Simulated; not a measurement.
Input for the program (plane-wave DFT, PAW):

```yaml
crystal:
  lattice:
    - [2.8999045094, 0.0, 0.0]
    - [0.0, 2.8999045094, 0.0]
    - [0.0, 0.0, 2.8999045094]
  atoms:
    - { symbol: Ga, position: [0.0, 0.0, 0.0] }
    - { symbol: Ir, position: [0.5, 0.5, 0.5] }
basis:
  ecutwfc: 500
kpoints:
  mp_grid: { grid: [14, 14, 14] }
hamiltonian:
  xc: r2scan
scf:
  occupations: { method: gaussian, width: 0.1 }
output:
  forces: true
  stress: true
  eigenvalues: true
```

Launched with
```bash
dft run input.yaml --threads 1 --pin off --max-ram 2560MiB --backend cpu --events-out ev --progress --plain --runs-dir out
```

The calculation used DFT r2SCAN, scalar-relativistic, plane waves, PAW.

From the run's log, abridged (final results; tables in files aren't shown):

```
SCF 1 converged in 7 iterations: F = -15739.464399 eV  dr2 = 5.26e-9
SCF converged after 7 iterations
Free energy (F): -15739.464399 eV
Harris-Foulkes:  -15739.464399 eV  (|F-HF|=4.30e-9)
Internal energy: -15739.462264 eV  (E = F + TS)
E sigma→0 (E₀):  -15739.463332 eV
Entropy (-TS):   -0.002136 eV (-1.068 meV/atom)
Fermi energy:    24.127625 eV
--- Per-component energies (eV) ---
  E_band       = -10.495647
  E_kinetic    = 751.733752
  E_local      = -2396.397163  (includes V_loc(G=0)·N_el)
  E_nonlocal   = 504.201301
  E_hartree    = 1087.547824
  E_xc         = -322.549945
  E_vxc        = -400.415480  (∫ρ·V_xc dr)
  E_paw        = -11256.665204  (= ΣΔE_a)
  E_vpaw       = -669.198216  (= ΣTr[D̂ρ^β])
  E_aug_tail   = -0.000058  (compensation charges beyond the density's cutoff)
  E_vtau       = 24.482988  (kinetic-family band-sum trace: ∫τ·v_τ [+ j·A + Jᵃ·Aᵃ] dr)
  E_ewald      = -4106.362807
  E_core_change = -0.969963  (= ΣΔE_core)
  E_smearing   = -0.002136  (= −TS)
--- Forces (eV/Å), atoms counted from 1 ---
  atom   1  Ga     0.00000000     0.00000000     0.00000000
  atom   2  Ir     0.00000000     0.00000000     0.00000000
--- Stress (GPa, compression-positive) ---
       42.649894       0.000000       0.000000
        0.000000      42.649894       0.000000
        0.000000       0.000000      42.649894
  P = ⅓ Tr σ = 42.6499 GPa (426.499 kbar)
--- Band table (eV; the first three rows and the last of 120) ---
  k-point 0: bands = ["-71.0028", "-27.2866", "-27.2866", "-27.2866", "7.2169", "7.2169", "7.6042", "7.6042", "7.6042", "9.1000", "17.5860", "17.5860", "22.1236", "22.1236", "22.1236", "28.1026", "28.1026", "28.1026", "35.8659"]
  k-point 1: bands = ["-71.0023", "-27.2995", "-27.2855", "-27.2855", "7.2228", "7.2349", "7.6012", "7.6012", "7.6067", "9.2204", "17.6019", "17.6234", "21.9082", "21.9082", "22.1253", "27.5324", "28.4300", "28.4300", "36.2532"]
  k-point 2: bands = ["-71.0008", "-27.3355", "-27.2826", "-27.2826", "7.2395", "7.2847", "7.5928", "7.5928", "7.6135", "9.5767", "17.6471", "17.6942", "21.3883", "21.3883", "22.1304", "26.3113", "29.2875", "29.2875", "36.1717"]
  k-point 119: bands = ["-70.9709", "-27.4842", "-27.4842", "-27.4842", "7.4052", "7.4052", "7.4052", "7.8291", "7.8291", "15.6811", "15.6811", "15.6811", "22.6924", "23.9830", "23.9830", "27.6448", "27.6448", "27.6448", "31.9411"]
```

The calculation finished and met its thresholds.

Time: 8.2 s on 1 thread of Arm Neoverse V2, on a shared host, peak memory 0.41 GiB.

Spin–orbit coupling is left out, which can shift energies with elements as heavy as these.